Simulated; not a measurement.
# VO$_{2}$: do energies and stresses tell the same story?

Theory: DFT PBE+U, scalar-relativistic, plane waves, PAW.

Plane waves to 420 eV, a k mesh through Γ of 6×6×10 on the computed 6-atom cell and Gaussian smearing (0.02 eV); U_eff V 3.25 eV on the d shells (Löwdin-orthogonalised atomic orbitals); collinear spin from starting moments 0.95 0.95 0 0 0 0 μB.

Relaxed cell: P4_2/mnm, a = 4.482 Å, b = 4.482 Å, c = 3.026 Å, α = 90.00°, β = 90.00°, γ = 90.00°, 6 atoms in the primitive cell.

Energies at zero smearing and pressures from the stress tensor, at volumes with shape and atoms relaxed:
| V (Å³/atom) | E − E(first) (meV/atom) | P (GPa) |
| --- | --- | --- |
| 8.915 | 0.00 | 39.56 |
| 9.218 | -62.97 | 27.16 |
| 9.522 | -104.21 | 16.61 |
| 9.826 | -126.95 | 7.63 |
| 10.130 | -133.99 | 0.00 |
| 10.434 | -127.68 | -6.50 |
| 10.738 | -110.02 | -11.99 |
| 11.143 | -71.90 | -17.94 |

Check P = −dE/dV between neighbouring volumes, and get the bulk modulus from the pressures alone.

With 1 eV/Å³ = 160.2 GPa:
```json
{"middle V (Å³/atom)": "9.067", "−ΔE/ΔV (GPa)": "33.199", "mean P (GPa)": "33.357"}
{"middle V (Å³/atom)": "9.370", "−ΔE/ΔV (GPa)": "21.739", "mean P (GPa)": "21.882"}
{"middle V (Å³/atom)": "9.674", "−ΔE/ΔV (GPa)": "11.991", "mean P (GPa)": "12.121"}
{"middle V (Å³/atom)": "9.978", "−ΔE/ΔV (GPa)": "3.713", "mean P (GPa)": "3.815"}
{"middle V (Å³/atom)": "10.282", "−ΔE/ΔV (GPa)": "-3.328", "mean P (GPa)": "-3.249"}
{"middle V (Å³/atom)": "10.586", "−ΔE/ΔV (GPa)": "-9.312", "mean P (GPa)": "-9.242"}
{"middle V (Å³/atom)": "10.941", "−ΔE/ΔV (GPa)": "-15.071", "mean P (GPa)": "-14.966"}
```

The two differ by 0.16 GPa at most. The mean of two end pressures misses the average over a step by about ΔV² P″/12, up to 0.17 GPa here; with that taken off 0.02 GPa remains. Around V = 10.130 Å³/atom, the two neighbours give B = −V ΔP/ΔV = 10.130 × 14.13 / 0.608 = 235.5 GPa, against B0 = 233.5 GPa from the Birch–Murnaghan fit of the energies.

The state reached may not be the lowest one. Moments started parallel, and an antiferromagnetic order may lie lower.

Only this magnetic start was tried.

Wall-clock times with 6 atoms in the input, where recorded: PBE+U cell relaxation, 55 s on one thread of Intel Xeon 6975P-C (Granite Rapids); PBE+U fixed-volume relaxation (7 runs), 67 to 91 s each on 2 threads of Arm Neoverse V1; PBE+U single point, 2.9 min on 2 threads of Arm Neoverse V1. Launch command of the longest: `dft run input.yaml --threads 2 --pin off --max-ram 5120MiB --backend cpu --events-out ev --progress --plain --runs-dir out`. The times give a sense of scale, and aren't a controlled comparison. The hosts were shared, so the times are rough. The program was a development build.
